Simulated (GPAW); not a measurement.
A run of GPAW 26.7.0 is set up as follows.

The input run.py:

```python
from ase.calculators.mixing import SumCalculator
from ase.eos import EquationOfState
from ase.io import Trajectory, read
from ase.units import GPa
from dftd3.ase import DFTD3
from gpaw import GPAW, PW, setup_paths

setup_paths.insert(0, '.')

atoms = read('POSCAR')

traj = Trajectory('eos.traj', 'w')
volumes, energies = [], []
for x in [0.94, 0.96, 0.98, 1.0, 1.02, 1.04, 1.06]:
    a = atoms.copy()
    a.set_cell(atoms.cell * x**(1 / 3), scale_atoms=True)
    calc = GPAW(mode=PW(600),
                xc='BLYP',
                kpts={'size': (7, 7, 7), 'gamma': True},
                occupations={'name': 'fermi-dirac', 'width': 0.05},
                nbands=18,
                convergence={'density': 1e-05, 'energy': 1e-05},
                eigensolver='davidson',
                maxiter=150,
                txt=f'eos-{x:.2f}.txt')
    a.calc = SumCalculator([calc, DFTD3(method='blyp', damping='d3zero')])
    energies.append(a.get_potential_energy())
    volumes.append(a.get_volume())
    p = -a.get_stress()[:3].mean() / GPa
    calc.write(f'eos-{x:.2f}.gpw')
    traj.write(a)
    print(f'{x:.2f} {volumes[-1]:10.4f} A^3 {energies[-1]:14.6f} eV {p:9.3f} GPa', flush=True)

v0, e0, B = EquationOfState(volumes, energies, eos='birchmurnaghan').fit()
print(f'V0 = {v0:.4f} A^3, E0 = {e0:.6f} eV, B0 = {B / GPa:.2f} GPa')
```

The input POSCAR:

```
SnAs
1.0
    0.0000000000      2.8405000000      2.8405000000
    2.8405000000      0.0000000000      2.8405000000
    2.8405000000      2.8405000000      0.0000000000
Sn As
1 1
Direct
    0.0000000000      0.0000000000      0.0000000000
    0.5000000000      0.5000000000      0.5000000000
```

Potentials or basis: PAW data sets generated in the run's folder for this functional, pw.

Command:

```bash
$ gpaw-setup -f BLYP As Sn
$ OMP_NUM_THREADS=1 python run.py
```

Q: Estimate the equilibrium volume.

A: 25.42 Å³/atom (rough: see the caveat).

Q: Estimate the bulk modulus.

A: 57 GPa (rough).

Energy against volume, from the lowest point:
| volume (Å³/atom) | energy (meV/atom) |
| --- | --- |
| 21.543 | 128.45 |
| 22.002 | 94.21 |
| 22.460 | 65.77 |
| 22.918 | 42.54 |
| 23.377 | 24.08 |
| 23.835 | 10.03 |
| 24.294 | 0.00 |

Caveat: the minimum lies near or beyond the end of the volumes run.

Time and hardware: a run of the BLYP+D3 equation of state behind this (2 atoms in its input) needed 56 s of wall time on one thread of Arm Neoverse V2. The host was shared with other jobs.
